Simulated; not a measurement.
A sound run on CrPdO2 (R-3m), volume scaled by 0.9, no spin polarisation (DFT, PBE, PAW with the program's default frozen-core files, scalar-relativistic):

```yaml
crystal:
  lattice:
    - [1.4212547216, 0.8205617961, 5.8116645228]
    - [-1.4212547216, 0.8205617961, 5.8116645228]
    - [0.0, -1.6411235922, 5.8116645228]
  atoms:
    - { symbol: Cr, position: [0.5, 0.5, 0.5] }
    - { symbol: Pd, position: [0.0, 0.0, 0.0] }
    - { symbol: O, position: [0.88867409, 0.88867409, 0.88867409] }
    - { symbol: O, position: [0.11132591, 0.11132591, 0.11132591] }
kpoints:
  mp_grid: { grid: [10, 10, 10] }
scf:
  occupations: { method: fermi_dirac, width: 0.05 }
hamiltonian:
  xc: pbe
  pseudopotentials: { kind: paw }
output:
  forces: true
  stress: true
  eigenvalues: true
  write_density: true
  write_potential: true
  elf: true
  volumetric_format: npy
```

It converged in 8 iterations. The run has no spin polarisation. Pressure 21.98 GPa.

The input is then changed, output keys apart:

```diff
-  occupations: { method: fermi_dirac, width: 0.05 }
+  occupations: { method: gaussian, width: 5.0 }
+  max_iter: 80
```

**Question.** How does the run end?

**Answer.** The calculation finished and met its thresholds. Free energy -11498.9748 eV against -11484.6652 eV (not comparable, since the functional, the files or the filling changed), cell moment 0.00 μB, pressure 70.61 GPa. These settings were drawn wide on purpose, so the numbers show their effect and aren't offered as converged values. The fault put in on purpose is a smearing of electronvolts; the log may name another complaint first.
```
basis.fft_grid_basis auto: the FFT boxes are laid along the combinations [[1, 0, -1], [0, 1, -1], [0, 0, 1]] of the cell's own vectors, 2.843, 2.843 and 6.039 Å long. The dense box has 20×20×45 points. Along the cell's own vectors, as sized, it would have 45×45×45, 5.06 times as many. Of the 12 symmetry operations that the crystal satisfies within crystal.symmetry.tolerance (time reversal apart; o …
band count auto-derived: 43 (N_el = 44.0; filled up to band 22; 27 by the electrons, moments and atoms)
Engine: dft
Pseudopotentials: kind: paw
Pseudopotential: Cr, paw, valence charge 14, recommended cutoff 420 eV (normal), Cr.paw
Pseudopotential: Pd, paw, valence charge 18, recommended cutoff 420 eV (normal), Pd.paw
Pseudopotential: O, paw, valence charge 6, recommended cutoff 420 eV (normal), O.paw
Functional definition: PBE
  parameter kappa = 0.804
  parameter beta = 0.06672455060314922
  exchange = pbe_x(kappa = kappa, mu = beta*pi^2/3)
  correlation = pbe_c(beta = beta)
Crystal: 4 atoms, lattice volume = 40.666 Å³
Basis set: ecut = 420 eV, 805 PW (Γ), FFT grids on a1−a3, a2−a3, a3, exchange–correlation on 40×40×90 points (8 copies of the dense FFT grid, shifted against one another)
[...]
  atom   2  Pd     0.00000000    -0.00000000    -0.00000000
  atom   3  O     -0.00000000    -0.00000000     0.41912812
  atom   4  O      0.00000000     0.00000000    -0.41912812
  max |Σ_I F_I| component: 4.63e-18 eV/Å
--- Stress (GPa, compression-positive) ---
       61.408471       0.000000       0.000000
        0.000000      61.408471      -0.000000
        0.000000      -0.000000      89.002405
  P = ⅓ Tr σ = 70.6064 GPa (706.064 kbar)
--- Band table (eV; the first three rows and the last of 116) ---
  k-point 0: bands = ["-69.6791", "-54.5672", "-35.5635", "-35.2006", "-35.2006", "-26.0037", "-25.9204", "-25.9204", "-5.1126", "-3.1696", "6.9705", "9.7890", "9.7890", "10.0159", "11.6960", "12.2457", "12.2457", "12.9704", "12.9704", "13.5816", "13.5816", "16.9641", "16.9641", "17.0673", "19.5858", "20.8190", "20.8190", "22.1345", "26.0569", "28.3713", "32.3178", "34.3464", "34.3464", "36.1136", …
  k-point 1: bands = ["-69.6769", "-54.5630", "-35.5609", "-35.2210", "-35.2057", "-25.9965", "-25.9563", "-25.9278", "-4.9844", "-3.1941", "7.1084", "9.4439", "9.8534", "10.2283", "11.9766", "12.1101", "12.3931", "12.5665", "12.7436", "13.4546", "13.6258", "17.0201", "17.1382", "17.1688", "19.6771", "20.4766", "20.7575", "22.7849", "26.3067", "28.8858", "32.0748", "33.2075", "34.7431", "35.3857", …
  k-point 2: bands = ["-69.6713", "-54.5522", "-35.5543", "-35.2745", "-35.2190", "-26.0499", "-25.9772", "-25.9472", "-4.6383", "-3.2607", "7.4738", "8.9137", "10.0211", "10.5130", "11.3990", "12.0491", "12.1597", "12.4727", "12.9232", "13.3378", "13.7074", "17.0447", "17.3862", "17.5876", "19.7248", "20.2253", "20.6336", "23.9900", "26.9527", "29.9055", "30.8237", "31.5073", "34.3032", "34.5409" …
  k-point 115: bands = ["-69.6791", "-54.5672", "-35.5634", "-35.2006", "-35.2006", "-26.0043", "-25.9204", "-25.9204", "-4.8761", "-3.5336", "8.4746", "9.5229", "10.0289", "10.0289", "10.1059", "11.8672", "11.8672", "12.2490", "12.2490", "14.6535", "14.6535", "16.9327", "16.9327", "18.0392", "20.2108", "20.5877", "20.5877", "21.2799", "25.4705", "29.0548", "32.4465", "35.0375", "35.0375", "36.236 …
```

Run times: of two timed runs behind this (inputs of 4 atoms), the shorter took 3.9 s of wall time and the longer 4.6 s, on 2 threads of Arm Neoverse V2. Launch command: `dft run input.yaml --threads 2 --pin off --max-ram 6144MiB --backend cpu --events-out ev --progress --plain --runs-dir out`. The hosts were shared, and the program was a development build.
